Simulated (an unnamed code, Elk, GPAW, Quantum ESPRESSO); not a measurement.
**Fitting the LDA energy curve of RhAl**

```
Rh Al
1.0
     2.97732    0.00000    0.00000
     0.00000    2.97732    0.00000
     0.00000    0.00000    2.97732
Rh Al
1 1
Direct
  0.50000 0.50000 0.50000
  0.00000 0.00000 0.00000
```

The cell comes from a database or a generator and needn't be the stable form of this composition.

The cell was scaled at fixed shape and fractions and run with GPAW, the program's PAW data sets (release 1.2.1) made for this functional, cutoff 600 eV; LDA, k mesh 9 × 9 × 9 on the cell of 2 atoms, fermi-dirac occupations of 0.05 eV, no spin polarisation, no spin-orbit coupling. Energies are those that the program minimises, any entropy of the smearing included. For a metal such a mesh isn't converged to the digits shown.

```csv
V (Å³/atom),energy over the lowest row (meV/atom)
12.4044,15.51
12.6683,3.59
12.9322,0.00
13.1962,3.84
13.4601,?
13.7240,30.75
13.9879,52.46
```

**Question.** Fit the third-order Birch-Murnaghan form, give V0, B0 and B′, and predict the energy left open.

**Answer.** With y = (V0/V)^(2/3), E = E0 + (9 V0 B0/16) [(y - 1)³ B′ + (y - 1)² (6 - 4y)]. Least squares through the rows shown give V0 = 12.9228 Å³/atom, E0 = -0.01 meV, B0 = 221.7 GPa (1 eV/Å³ = 160.218 GPa) and B′ = 4.55, with a largest miss of 0.01 meV. At V = 13.4601 the form with these constants gives 14.32 meV; the run gave 14.33 meV an atom. Other set-ups at this level, from all their volumes (Å³/atom, GPa): Elk, all-electron APW+lo, large basis: V0 12.817, B0 225.4; the unnamed code, all-electron LAPW, scalar-relativistic: V0 12.814, B0 225.4; Quantum ESPRESSO, GBRV 1.5 LDA: V0 12.840, B0 225.9.

Wall-clock times with 2 atoms in the input: LDA equation of state in the unnamed code, 47 s on one thread. The hosts were shared with other jobs. The unnamed code was a development build. The version of Quantum ESPRESSO was 7.5.
